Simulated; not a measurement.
Input for the program (plane-wave DFT, PAW):

```yaml
crystal:
  lattice:
    - [1.7505049142, 1.0106544835, 5.6812576098]
    - [-1.7505049142, 1.0106544835, 5.6812576098]
    - [0.0, -2.0213089669, 5.6812576098]
  atoms:
    - { symbol: Zn, position: [0.0, 0.0, 0.0] }
    - { symbol: Cl, position: [0.2536084935, 0.2536084935, 0.2536084935] }
    - { symbol: Cl, position: [0.7463915065, 0.7463915065, 0.7463915065] }
basis:
  ecutwfc: 420
kpoints:
  mp_grid: { grid: [9, 9, 9] }
hamiltonian:
  xc: pbe
  dispersion: d3bj
scf:
  occupations: { method: gaussian, width: 0.02 }
output:
  forces: true
  stress: true
  eigenvalues: true
relax:
  adjacent_minimum: "off"
  f_tol: 0.01
  max_steps: 30
  cell: { stress_tol: 0.1, fix: [volume] }
```

Command:
```bash
dft run input.yaml --threads 1 --pin off --max-ram 2560MiB --backend cpu --events-out ev --progress --plain --runs-dir out
```

Theory: DFT PBE+D3(BJ), scalar-relativistic, plane waves, PAW.

Abridged output (iterations and final results):

```
SCF iter   1: F=—  HF=-5481.931378 eV  |F-HF|=—  |Δ(HF+E_count)|=         —  Δρ=1.53e-3  dr2=7.40e-4  ethr=1.77e-3  ⟨swp⟩=6.1  Hψ=7912  notcnv=0
SCF iter   2: F=—  HF=-5481.931319 eV  |F-HF|=—  |Δ(HF+E_count)|=   5.87e-5  Δρ=5.09e-4  dr2=2.59e-4  ethr=2.84e-6  ⟨swp⟩=2.0  Hψ=3508  notcnv=0
SCF iter   3: F=—  HF=-5481.931217 eV  |F-HF|=—  |Δ(HF+E_count)|=   1.02e-4  Δρ=3.59e-4  dr2=3.24e-5  ethr=9.97e-7  ⟨swp⟩=2.0  Hψ=2436  notcnv=0
SCF iter   4: F=—  HF=-5481.931237 eV  |F-HF|=—  |Δ(HF+E_count)|=   2.00e-5  Δρ=1.08e-4  dr2=3.73e-6  ethr=1.24e-7  ⟨swp⟩=2.9  Hψ=2647  notcnv=0
SCF iter   5: F=—  HF=-5481.931238 eV  |F-HF|=—  |Δ(HF+E_count)|=   1.50e-6  Δρ=1.86e-5  dr2=2.94e-7  ethr=1.43e-8  ⟨swp⟩=2.0  Hψ=2386  notcnv=0
SCF iter   6: F=-5481.931238 eV  HF=-5481.931238 eV  |F-HF|=1.59e-8  |Δ(HF+E_count)|=   1.61e-8  Δρ=6.59e-6  dr2=2.97e-8  ethr=3.85e-10  ⟨swp⟩=5.4  Hψ=6237  notcnv=0
SCF 1 converged in 6 iterations: F = -5481.931238 eV  dr2 = 2.97e-8
relax step   1: F+E_penalty+E_count = -5481.93123826 eV  Δ(F+E_penalty+E_count) = +0.000e0 eV  max|allowed force component| = 2.171e-1 eV/Å  Δτ_max = 0.0000 Å  P = +2.771 GPa  Ω = 60.306 Å³  fix = [volume]  reactions: volume +2.771 GPa (6 SCF iters, dr2 threshold 1.00e-7 eV, accepted)
Basis set: ecut = 420 eV, 1177 PW (Γ), FFT grids on a1−a3, a2−a3, a3, exchange–correlation on 48×48×90 points (8 copies of the dense FFT grid, shifted against one another)
Initial density: handed on by an earlier stage of this run
Initial wavefunctions: those handed on with the density
SCF iter   1: F=—  HF=-5481.937827 eV  |F-HF|=—  |Δ(HF+E_count)|=         —  Δρ=1.16e-3  dr2=6.52e-4  ethr=3.11e-6  ⟨swp⟩=2.4  Hψ=9347  notcnv=0
SCF iter   2: F=—  HF=-5481.937710 eV  |F-HF|=—  |Δ(HF+E_count)|=   1.18e-4  Δρ=5.16e-4  dr2=1.47e-4  ethr=2.51e-6  ⟨swp⟩=2.0  Hψ=1945  notcnv=0
SCF iter   3: F=—  HF=-5481.937683 eV  |F-HF|=—  |Δ(HF+E_count)|=   2.70e-5  Δρ=3.13e-4  dr2=3.50e-5  ethr=5.66e-7  ⟨swp⟩=2.0  Hψ=2307  notcnv=0
SCF iter   4: F=—  HF=-5481.937681 eV  |F-HF|=—  |Δ(HF+E_count)|=   1.91e-6  Δρ=1.04e-4  dr2=4.08e-6  ethr=1.34e-7  ⟨swp⟩=2.0  Hψ=2380  notcnv=0
SCF iter   5: F=-5481.937680 eV  HF=-5481.937680 eV  |F-HF|=1.10e-7  |Δ(HF+E_count)|=   7.53e-7  Δρ=3.04e-5  dr2=2.10e-7  ethr=1.15e-9  ⟨swp⟩=3.0  Hψ=6423  notcnv=0
SCF 2 converged in 5 iterations: F = -5481.937680 eV  dr2 = 2.10e-7
relax step   2: F+E_penalty+E_count = -5481.93768008 eV  Δ(F+E_penalty+E_count) = -6.442e-3 eV  max|allowed force component| = 3.193e-3 eV/Å  Δτ_max = 0.0257 Å  P = +1.773 GPa  Ω = 60.306 Å³  fix = [volume]  reactions: volume +1.773 GPa (5 SCF iters, dr2 threshold 3.00e-7 eV, accepted)
Basis set: ecut = 420 eV, 1171 PW (Γ), FFT grids on a1−a3, a2−a3, a3, exchange–correlation on 48×48×90 points (8 copies of the dense FFT grid, shifted against one another)
SCF iter   1: F=—  HF=-5481.937962 eV  |F-HF|=—  |Δ(HF+E_count)|=         —  Δρ=2.46e-4  dr2=1.55e-5  ethr=1.23e-7  ⟨swp⟩=3.0  Hψ=9835  notcnv=0
SCF iter   2: F=—  HF=-5481.937958 eV  |F-HF|=—  |Δ(HF+E_count)|=   4.70e-6  Δρ=1.26e-4  dr2=4.07e-6  ethr=5.95e-8  ⟨swp⟩=2.1  Hψ=1943  notcnv=0
SCF iter   3: F=—  HF=-5481.937958 eV  |F-HF|=—  |Δ(HF+E_count)|=   7.28e-7  Δρ=5.79e-5  dr2=1.24e-6  ethr=1.57e-8  ⟨swp⟩=2.0  Hψ=2328  notcnv=0
SCF iter   4: F=-5481.937959 eV  HF=-5481.937959 eV  |F-HF|=2.67e-8  |Δ(HF+E_count)|=   1.37e-7  Δρ=1.02e-5  dr2=3.39e-8  ethr=4.58e-10  ⟨swp⟩=3.1  Hψ=6372  notcnv=0
SCF 3 converged in 4 iterations: F = -5481.937959 eV  dr2 = 3.39e-8
relax step   3: F+E_penalty+E_count = -5481.93795856 eV  Δ(F+E_penalty+E_count) = -2.785e-4 eV  max|allowed force component| = 3.056e-3 eV/Å  Δτ_max = 0.0022 Å  P = +1.672 GPa  Ω = 60.306 Å³  energy of the carried Pulay correction = +6.779e-18 eV  fix = [volume]  reactions: volume +1.672 GPa (4 SCF iters, dr2 threshold 1.19e-7 eV, accepted)
Basis set: ecut = 420 eV, 1171 PW (Γ), FFT grids on a1−a3, a2−a3, a3, exchange–correlation on 48×48×80 points (8 copies of the dense FFT grid, shifted against one another)
Initial wavefunctions: pseudopotential atomic-orbital guess (no wavefunctions were taken with the density)
SCF iter   1: F=—  HF=-5481.937728 eV  |F-HF|=—  |Δ(HF+E_count)|=         —  Δρ=1.33e-4  dr2=2.66e-7  ethr=2.43e-7  ⟨swp⟩=3.0  Hψ=11782  notcnv=0
SCF iter   2: F=—  HF=-5481.937889 eV  |F-HF|=—  |Δ(HF+E_count)|=   1.61e-4  Δρ=6.68e-5  dr2=7.40e-8  ethr=1.02e-9  ⟨swp⟩=2.0  Hψ=2429  notcnv=0
SCF iter   3: F=—  HF=-5481.937937 eV  |F-HF|=—  |Δ(HF+E_count)|=   4.73e-5  Δρ=2.39e-5  dr2=2.21e-8  ethr=2.85e-10  ⟨swp⟩=2.0  Hψ=2381  notcnv=0
SCF iter   4: F=—  HF=-5481.937943 eV  |F-HF|=—  |Δ(HF+E_count)|=   6.43e-6  Δρ=1.60e-6  dr2=1.12e-9  ethr=8.50e-11  ⟨swp⟩=2.0  Hψ=2382  notcnv=0
SCF iter   5: F=-5481.937943 eV  HF=-5481.937943 eV  |F-HF|=1.34e-9  |Δ(HF+E_count)|=   2.03e-8  Δρ=4.28e-7  dr2=2.75e-11  ethr=1.00e-12  ⟨swp⟩=3.0  Hψ=5772  notcnv=0
SCF 4 converged in 5 iterations: F = -5481.937943 eV  dr2 = 2.75e-11
SCF converged after 5 iterations
Free energy (F): -5481.937943 eV
Harris-Foulkes:  -5481.937943 eV  (|F-HF|=1.34e-9)
Internal energy: -5481.937943 eV  (E = F + TS)
E sigma→0 (E₀):  -5481.937943 eV
Fermi energy:    5.986538 eV
--- Per-component energies (eV) ---
  E_band       = -24.644170
  E_kinetic    = 454.051986
  E_local      = -2606.032819  (includes V_loc(G=0)·N_el)
  E_nonlocal   = 676.585405
  E_hartree    = 1072.486290
  E_xc         = -350.496305
  E_vxc        = -294.958313  (∫ρ·V_xc dr)
  E_paw        = -3151.515592  (= ΣΔE_a)
  E_vpaw       = -399.262700  (= ΣTr[D̂ρ^β])
  E_aug_tail   = -0.000188  (compensation charges beyond the density's cutoff)
  E_ewald      = -1576.264987
  E_disp       = -0.751733  (pairwise vdW)
  E_smearing   =  0.000000  (= −TS)
--- Forces (eV/Å), atoms counted from 1 ---
  atom   1  Zn     0.00000000     0.00000000     0.00000000
  atom   2  Cl     0.00000000     0.00000000     0.00306446
  atom   3  Cl     0.00000000     0.00000000    -0.00306446
--- Stress (GPa, compression-positive) ---
        1.694291       0.000000       0.000000
        0.000000       1.694291       0.000000
        0.000000       0.000000       1.625608
  P = ⅓ Tr σ = 1.6714 GPa (16.714 kbar)
--- Band table (eV; the first three rows and the last of 85) ---
  k-point 0: bands = ["-10.7193", "-9.6099", "-1.4605", "-1.3127", "-1.3127", "-0.8491", "-0.8491", "0.2187", "3.3582", "3.3582", "3.6651", "3.6930", "3.6930", "8.1151", "10.3155", "12.9252", "12.9252"]
  k-point 1: bands = ["-10.6287", "-9.5849", "-1.3859", "-1.2975", "-1.2913", "-0.8679", "-0.8552", "0.2342", "2.7858", "3.2000", "3.2846", "3.6753", "3.6830", "8.6192", "10.8378", "12.3718", "13.1819"]
  k-point 2: bands = ["-10.3800", "-9.5271", "-1.3122", "-1.2482", "-1.1390", "-0.9392", "-0.8535", "0.2606", "1.7944", "2.4490", "2.8415", "3.5755", "3.6070", "9.2772", "11.3671", "12.5612", "13.7234"]
  k-point 84: bands = ["-10.4175", "-9.8663", "-1.3246", "-1.2847", "-1.1607", "-0.8687", "-0.8552", "0.8046", "2.2248", "2.8811", "3.0539", "3.5088", "3.8159", "9.4504", "11.0689", "12.9561", "13.3911"]
--- Relaxed structure (3 steps of the walk, 3 accepted, 1 SCFs on fresh bases) ---
  F+E_penalty+E_count = -5481.93794298 eV   max|allowed force component| = 3.064e-3 eV/Å   (the final SCF, on the basis selected at the relaxed cell)
  cell:  # Å, volume = 60.3062 Å³
    - [1.75955131, 1.01587742, 5.62298954]
    - [-1.75955131, 1.01587742, 5.62298954]
    - [0.0, -2.03175485, 5.62298954]
  atoms:
    - { symbol: Zn, position: [0.0, 0.0, 0.0] }
    - { symbol: Cl, position: [0.25197257, 0.25197257, 0.25197257] }
    - { symbol: Cl, position: [0.74802742, 0.74802742, 0.74802742] }
```

The relaxation met its thresholds.

It took 21 s on 1 thread of Arm Neoverse V1 (shared host), peak memory 0.38 GiB.